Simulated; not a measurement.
**Hg: equation of state**

One table from this session's results is given with a row withheld; the runs are named, their logs left out.

Computed with an electronic-structure code (DFT r²SCAN, scalar-relativistic, unless a step's input says otherwise).

### The starting structure

It takes space group C2/m (No. 12, monoclinic). The conventional cell has a = 4.249 Å, b = 5.345 Å, c = 3.583 Å, α = 90.00°, β = 126.18°, γ = 90.00°. Hg (site symmetry 2/m) has 8 Hg at 3.41 to 3.59 Å as nearest neighbours.

Cell or atoms stand a little off a more symmetric structure (I4/mmm at a tolerance of 0.3 Å), so results at this geometry aren't those of that ideal crystal.

As a file:

```cif
data_structure
_symmetry_space_group_name_H-M 'C2/m'
_symmetry_Int_Tables_number 12
_cell_length_a 4.2486
_cell_length_b 5.3452
_cell_length_c 3.5831
_cell_angle_alpha 90.000
_cell_angle_beta 126.179
_cell_angle_gamma 90.000
_cell_volume 65.68
loop_
_atom_site_label
_atom_site_type_symbol
_atom_site_symmetry_multiplicity
_atom_site_Wyckoff_symbol
_atom_site_fract_x
_atom_site_fract_y
_atom_site_fract_z
_atom_site_occupancy
Hg1 Hg 2 a 0.00000 0.00000 0.00000 1
```

The file gives the conventional cell by its symmetry; the runs use the cell typed in the input.

The cell is one relaxed in the Materials Project, used as it stands.

The first run:

input.yaml

```yaml
crystal:
  lattice:
    - [2.0956079662, -2.6364620889, 0.0]
    - [2.0956079662, 2.6364620889, 0.0]
    - [-2.0865424864, 0.0, 2.8531104423]
  atoms:
    - { symbol: Hg, position: [0.0, 0.0, 0.0] }
kpoints:
  mp_grid: { grid: [14, 14, 14] }
scf:
  occupations: { method: fermi_dirac, width: 0.08 }
hamiltonian:
  xc: r2scan
  pseudopotentials: { kind: all_electron, lapw: { basis_error: 0.00025 } }
output:
  forces: true
  stress: true
  eigenvalues: true
```

The run is started by

```console
$ dft run input.yaml --threads 1 --pin off --max-ram 2048MiB --backend cpu --events-out ev --progress --plain --runs-dir out
```

Steps of the session up to this table: Volume × 0.96, LAPW; Volume × 0.96, PAW; Volume × 0.96, crystal datasets; Volume × 0.98, LAPW; Volume × 0.98, PAW; Volume × 1.02, LAPW; Volume × 1.02, PAW; Volume × 1.04, LAPW; Volume × 1.04, PAW; Volume × 1.04, crystal datasets.

One of the session's tables, all rows but one given; the rest of the session is left out.

| method | volume (Å³/atom) | pressure (GPa) |
| --- | --- | --- |
| LAPW | 31.527 | -1.59 |
| LAPW | 32.184 | -1.67 |
| LAPW | 32.840 | -1.72 |
| LAPW | 33.497 | -1.74 |
| LAPW | 34.154 | -1.75 |
| PAW | 31.527 | -1.60 |
| PAW | 32.184 | -1.68 |
| PAW | 32.840 | ? |
| PAW | 33.497 | -1.75 |
| PAW | 34.154 | -1.76 |
| crystal datasets | 31.527 | -1.59 |
| crystal datasets | 32.840 | -1.72 |
| crystal datasets | 34.154 | -1.75 |

**Question.** Estimate the row for PAW, 32.840.

As computed: pressure (GPa): -1.73. In the column «pressure (GPa)» it lies between LAPW, 33.497 (-1.74) and LAPW, 32.840 (-1.72).

To keep in mind: Warnings in the runs' records: gradients without spin orbit, crystal datasets made.

Cost: 13 timed runs behind this took 66 s to 2.9 min of wall time each (median 2.5 min), on one thread (processor not recorded). The program was a development build.
